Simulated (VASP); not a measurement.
# Mg2Ge in VASP: one cell, several levels of theory, part 2 of 2

VASP 6.6.1, plane waves, PAW. Earlier steps stand in the parts before.

### Step 3. r2SCAN at this geometry

INCAR reads:

```
ENCUT = 520.000000
SIGMA = 0.020000
EDIFF = 1.00e-07
ALGO = Normal
METAGGA = R2SCAN
PREC = Accurate
IBRION = -1
ISIF = 2
ISMEAR = -1
NBANDS = 16
NELM = 120
NSW = 0
LASPH = .TRUE.
LCHARG = .FALSE.
LWAVE = .FALSE.
LREAL = .FALSE.
```

KPOINTS reads:

```
KPOINTS created by Atomic Simulation Environment
0
Gamma
8 8 8
0 0 0
```

KPOINTS_OPT reads:

```
special points
7
Reciprocal
0.0000000000 0.0000000000 0.0000000000 1
0.5000000000 0.0000000000 0.5000000000 1
0.6250000000 0.2500000000 0.6250000000 1
0.3750000000 0.3750000000 0.7500000000 1
0.5000000000 0.5000000000 0.5000000000 1
0.5000000000 0.2500000000 0.7500000000 1
0.0000000000 0.5000000000 0.5000000000 1
```

POSCAR reads:

```
Mg Ge
 1.0000000000000000
     0.0000000000000000    3.1191252123000002    3.1191252123000002
     3.1191252123000002    0.0000000000000000    3.1191252123000002
     3.1191252123000002    3.1191252123000002    0.0000000000000000
 Mg  Ge
   2   1
Cartesian
  4.6786878184500003  4.6786878184500003  4.6786878184500003
  1.5595626061500001  1.5595626061500001  1.5595626061500001
  0.0000000000000000  0.0000000000000000  0.0000000000000000
```

On the command line:

```bash
$ mpirun -np 1 vasp_std
```

Standard output, without the iteration lines:

```text
POSCAR found type information on POSCAR MgGe
 POSCAR found :  2 types and       3 ions
 -----------------------------------------------------------------------------
|                                                                             |
|                                                                             |
|     You enforced a specific xc type in the INCAR file but a different       |
|     I HOPE YOU KNOW WHAT YOU ARE DOING!                                     |
|                                                                             |
 -----------------------------------------------------------------------------

 LDA part: xc-table for (None), standard interpolation
 POSCAR, INCAR and KPOINTS ok, starting setup
 FFT: planning ... GRIDC
 FFT: planning ... GRID_SOFT
 FFT: planning ... GRID
 WAVECAR not read
 entering main loop
 Start KPOINTS_OPT (optional k-point list driver)
k-point batch [1-7\7]
```

OSZICAR:

```text
N       E                     dE             d eps       ncg     rms          rms(c)
DAV:   1     0.761190056289E+02    0.76119E+02   -0.89756E+03   984   0.200E+03
DAV:   2    -0.121738697210E+02   -0.88293E+02   -0.83956E+02  1008   0.461E+02
DAV:   3    -0.246349106939E+02   -0.12461E+02   -0.12411E+02  1152   0.959E+01
DAV:   4    -0.249940443657E+02   -0.35913E+00   -0.35910E+00  1128   0.166E+01
DAV:   5    -0.250014717359E+02   -0.74274E-02   -0.74272E-02  1176   0.272E+00    0.362E+00
DAV:   6    -0.232084954740E+02    0.17930E+01   -0.67785E-01  1112   0.566E+00    0.186E+00
DAV:   7    -0.231831415445E+02    0.25354E-01   -0.32237E-01  1128   0.265E+00    0.659E-01
DAV:   8    -0.231910826606E+02   -0.79411E-02   -0.48616E-02  1208   0.352E+00    0.225E-01
DAV:   9    -0.231898025087E+02    0.12802E-02   -0.13639E-03  1192   0.606E-01    0.110E-01
DAV:  10    -0.231893784348E+02    0.42407E-03   -0.16694E-03  1248   0.697E-01    0.243E-02
DAV:  11    -0.231893722101E+02    0.62247E-05   -0.44899E-05  1232   0.927E-02    0.609E-03
DAV:  12    -0.231893732013E+02   -0.99126E-06   -0.26662E-06  1120   0.131E-02    0.162E-03
DAV:  13    -0.231893728983E+02    0.30307E-06   -0.19006E-07  1040   0.647E-03    0.565E-04
DAV:  14    -0.231893729666E+02   -0.68333E-07   -0.21630E-08   600   0.201E-03
   1 F= -.23189373E+02 E0= -.23189373E+02  d E =-.337644E-06
       N       E                     dE             ncg
DAV:   1    -0.195391467688E+03   -0.43003E+04      240
DAV:   2    -0.800088130552E+03   -0.60470E+03      256
DAV:   3    -0.880291910834E+03   -0.80204E+02      264
DAV:   4    -0.882714661860E+03   -0.24228E+01      312
DAV:   5    -0.882765878279E+03   -0.51216E-01      280
DAV:   6    -0.882767909723E+03   -0.20314E-02      320
DAV:   7    -0.882768023284E+03   -0.11356E-03      304
DAV:   8    -0.882768025919E+03   -0.26347E-05      320
DAV:   9    -0.882768026070E+03   -0.15138E-06      256
DAV:  10    -0.882768026077E+03   -0.72498E-08      256
```

OUTCAR, selected sections:

```text
k-points           NKPTS =     29   k-points in BZ     NKDIM =     29   number of bands    NBANDS=     16

   NELECT =      18.0000    total number of electrons

   dimension x,y,z NGX =    36 NGY =   36 NGZ =   36
   dimension x,y,z NGXF=    72 NGYF=   72 NGZF=   72

  energy-cutoff  :      520.00
  volume of cell :       60.69
      direct lattice vectors                 reciprocal lattice vectors
     0.000000000  3.119125212  3.119125212    -0.160301356  0.160301356  0.160301356
     3.119125212  0.000000000  3.119125212     0.160301356 -0.160301356  0.160301356
     3.119125212  3.119125212  0.000000000     0.160301356  0.160301356 -0.160301356

 k-points in reciprocal lattice and weights: KPOINTS created by Atomic Simulation Env
   0.00000000  0.00000000  0.00000000       0.002
   0.12500000  0.00000000  0.00000000       0.016
   0.25000000  0.00000000  0.00000000       0.016
   0.37500000  0.00000000  0.00000000       0.016
   0.50000000  0.00000000  0.00000000       0.008
   0.12500000  0.12500000  0.00000000       0.012
   0.25000000  0.12500000  0.00000000       0.047
   0.37500000  0.12500000  0.00000000       0.047
[... 21 more k-points ...]

 E-fermi :   4.0174

 k-point     1 :       0.0000    0.0000    0.0000
  band No.  band energies     occupation
      1     -20.3349      2.00000
      2     -20.3349      2.00000
      3     -20.3349      2.00000
      4     -20.3115      2.00000
      5     -20.3115      2.00000
      6      -6.6289      2.00000
      7       3.8252      1.99987
      8       3.8252      1.99987
      9       3.8252      1.99987
     10       5.8563      0.00000
     11       7.1459      0.00000
     12       7.1459      0.00000
     13       7.1459      0.00000
     14      10.4453      0.00000
     15      10.4453      0.00000
     16      11.7491      0.00000

 k-point     2 :       0.1250    0.0000    0.0000
  band No.  band energies     occupation
      1     -20.3348      2.00000
      2     -20.3346      2.00000
      3     -20.3346      2.00000
      4     -20.3114      2.00000
      5     -20.3114      2.00000
      6      -6.4827      2.00000
      7       2.5250      2.00000
      8       3.6602      2.00000
      9       3.6603      2.00000
     10       6.2955      0.00000
     11       7.4452      0.00000
     12       7.4452      0.00000
     13       7.8360      0.00000
     14       9.7004      0.00000
     15       9.7004      0.00000
     16      11.4747      0.00000

 k-point     3 :       0.2500    0.0000    0.0000
  band No.  band energies     occupation
      1     -20.3347      2.00000
      2     -20.3340      2.00000
      3     -20.3340      2.00000
      4     -20.3113      2.00000
      5     -20.3113      2.00000
      6      -6.0720      2.00000
      7       0.7142      2.00000
      8       3.3528      2.00000
      9       3.3528      2.00000
     10       6.0275      0.00000
     11       7.5817      0.00000
     12       7.5817      0.00000
     13       9.5105      0.00000
     14       9.7292      0.00000
     15       9.7292      0.00000
     16      10.9165      0.00000

 k-point     4 :       0.3750    0.0000    0.0000
  band No.  band energies     occupation
      1     -20.3346      2.00000
      2     -20.3335      2.00000
      3     -20.3335      2.00000
      4     -20.3112      2.00000
      5     -20.3112      2.00000
      6      -5.5235      2.00000
      7      -0.7417      2.00000
      8       3.1196      2.00000
      9       3.1197      2.00000
     10       5.7508      0.00000
     11       7.1881      0.00000
     12       7.1881      0.00000
     13       9.6648      0.00000
     14      11.1683      0.00000
     15      11.1683      0.00000
     16      12.2643      0.00000

 k-point     5 :       0.5000    0.0000    0.0000
  band No.  band energies     occupation
      1     -20.3345      2.00000
      2     -20.3332      2.00000
      3     -20.3332      2.00000
      4     -20.3111      2.00000
      5     -20.3111      2.00000
      6      -5.2159      2.00000
      7      -1.3591      2.00000
      8       3.0371      2.00000
      9       3.0371      2.00000
     10       5.6514      0.00000
     11       7.0056      0.00000
     12       7.0056      0.00000
     13       9.4948      0.00000
     14      12.9623      0.00000
     15      12.9623      0.00000
     16      13.5593      0.00000

 k-point     6 :       0.1250    0.1250    0.0000
  band No.  band energies     occupation
      1     -20.3351      2.00000
      2     -20.3344      2.00000
      3     -20.3344      2.00000
      4     -20.3116      2.00000
      5     -20.3112      2.00000
      6      -6.4338      2.00000
      7       2.6762      2.00000
      8       3.2810      2.00000
      9       3.2811      2.00000
     10       6.6449      0.00000
     11       6.9843      0.00000
     12       8.0048      0.00000
     13       8.0048      0.00000
     14       8.7902      0.00000
     15      10.6866      0.00000
     16      12.3369      0.00000

 k-point     7 :       0.2500    0.1250    0.0000
  band No.  band energies     occupation
      1     -20.3352      2.00000
      2     -20.3339      2.00000
      3     -20.3338      2.00000
      4     -20.3117      2.00000
      5     -20.3110      2.00000
      6      -6.1096      2.00000
      7       1.2572      2.00000
      8       2.8984      2.00000
      9       2.9815      2.00000
     10       6.4872      0.00000
     11       7.2447      0.00000
     12       7.8072      0.00000
     13       8.5050      0.00000
     14       9.9928      0.00000
     15      10.6727      0.00000
     16      11.8925      0.00000

 k-point     8 :       0.3750    0.1250    0.0000
  band No.  band energies     occupation
      1     -20.3348      2.00000
      2     -20.3335      2.00000
      3     -20.3332      2.00000
      4     -20.3116      2.00000
      5     -20.3109      2.00000
      6      -5.5942      2.00000
      7      -0.2371      2.00000
      8       2.5331      2.00000
      9       2.6992      2.00000
     10       6.1517      0.00000
     11       7.3448      0.00000
     12       8.1211      0.00000
     13       8.4858      0.00000
     14      11.0086      0.00000
     15      11.8446      0.00000
     16      12.4199      0.00000

 k-point     9 :       0.5000    0.1250    0.0000
  band No.  band energies     occupation
      1     -20.3344      2.00000
      2     -20.3333      2.00000
      3     -20.3329      2.00000
      4     -20.3113      2.00000
      5     -20.3109      2.00000
      6      -5.1617      2.00000
      7      -1.1449      2.00000
      8       2.1595      2.00000
      9       2.7336      2.00000
     10       6.0468      0.00000
     11       7.1221      0.00000
     12       7.6559      0.00000
     13      10.0089      0.00000
     14      11.1168      0.00000
     15      12.8510      0.00000
     16      13.5902      0.00000

 k-point    10 :      -0.3750    0.1250    0.0000
  band No.  band energies     occupation
      1     -20.3343      2.00000
      2     -20.3334      2.00000
      3     -20.3332      2.00000
      4     -20.3112      2.00000
      5     -20.3111      2.00000
      6      -5.2690      2.00000
      7      -0.9360      2.00000
      8       1.9982      2.00000
      9       2.9844      2.00000
     10       6.2526      0.00000
     11       7.1646      0.00000
     12       7.4874      0.00000
     13      10.2199      0.00000
     14      10.7514      0.00000
     15      11.9137      0.00000
     16      12.9210      0.00000

 k-point    11 :      -0.2500    0.1250    0.0000
  band No.  band energies     occupation
      1     -20.3346      2.00000
      2     -20.3337      2.00000
      3     -20.3336      2.00000
      4     -20.3114      2.00000
      5     -20.3111      2.00000
      6      -5.7796      2.00000
      7       0.2266      2.00000
      8       2.1237      2.00000
      9       3.3710      2.00000
     10       6.6203      0.00000
     11       7.5476      0.00000
     12       7.6526      0.00000
     13       9.0716      0.00000
     14       9.0821      0.00000
     15      11.7471      0.00000
     16      12.4120      0.00000

 k-point    12 :      -0.1250    0.1250    0.0000
  band No.  band energies     occupation
      1     -20.3348      2.00000
      2     -20.3343      2.00000
      3     -20.3341      2.00000
      4     -20.3115      2.00000
      5     -20.3112      2.00000
      6      -6.2472      2.00000
      7       1.6453      2.00000
      8       2.6922      2.00000
      9       3.6979      2.00000
     10       6.7983      0.00000
     11       7.5753      0.00000
     12       7.6051      0.00000
     13       8.3430      0.00000
     14       8.7120      0.00000
     15      10.4847      0.00000
     16      12.3768      0.00000

[... the tables of k-points 13 to 29 left out ...]

  Total        1.3441744      1.3441744      1.3441744      0.0000000      0.0000000     -0.0000000
  in kB       35.4844250     35.4844250     35.4844250      0.0000000      0.0000000     -0.0000000
  external PRESSURE =      35.4844250 kB  Pullay stress =       0.0000000 kB

 POSITION                                       TOTAL-FORCE (eV/Angst)
 -----------------------------------------------------------------------------------
      4.67869      4.67869      4.67869        -0.000000     -0.000000      0.000000
      1.55956      1.55956      1.55956         0.000000      0.000000     -0.000000
      0.00000      0.00000      0.00000        -0.000000     -0.000000     -0.000000
 -----------------------------------------------------------------------------------
    total drift:                               -0.000000      0.000000      0.000000

  FREE ENERGIE OF THE ION-ELECTRON SYSTEM (eV)
  ---------------------------------------------------
  free  energy   TOTEN  =       -23.1893729666 eV

  energy  without entropy=      -23.1893726290  energy(sigma->0) =      -23.18937280
```

Wall time 1.9 min (1 MPI rank of Intel Xeon Platinum 8488C, shared host); peak memory 0.22 GiB.

The levels at the points of KPOINTS_OPT are read from vasprun.xml.

Levels at the named points, in eV from the top of band v (v: the last filled band by count, c: the next):

```csv
point,v−1,v,c,c+1
Γ,0.00,0.00,2.03,3.32
X,-2.18,-2.18,0.38,1.12
U,-3.74,-1.81,1.12,3.74
K,-3.74,-1.81,1.12,3.74
L,-0.79,-0.79,1.83,3.18
W,-3.87,-2.91,3.17,4.45
```

r2SCAN gives an indirect gap of 0.38 eV, from Γ to X; the least direct gap is 2.03 eV. Pressure: 3.55 GPa; the forces vanish within 0.01 eV/Å.

### Step 4. What came out

What follows sums up all 2 parts.

```
 level  gap (eV)  pressure (GPa)
   PBE      0.08            4.99
r2SCAN      0.38            3.55
```

What this shows: The gap spans 0.08 eV (PBE) to 0.38 eV (r2SCAN). The pressure is highest with PBE (5.0 GPa) and lowest with r2SCAN (3.5 GPa), which orders the cells that they would relax to.
